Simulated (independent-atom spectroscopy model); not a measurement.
Model calculation of the refractive index n = 1 − δ + i β from Henke atomic scattering factors, independent atoms; the tables cover 30 eV to 30 keV.

The intended calculation: Li₈PbO₆, density 4.297 g/cm³, photon energy 22162.9 eV.

Question: This was typed. What does the program do?

```yaml
formula: Li8PbO6
density: 4297   # g/cm3
photon_energy: 22162.9   # eV
```

Answer: It runs and returns δ = 1.550e-03, β = 7.079e-05. The density was typed in kg/m³, 1000 times too large, and δ and β scale with it. The sound input gives δ = 1.550e-06 and β = 7.079e-08.
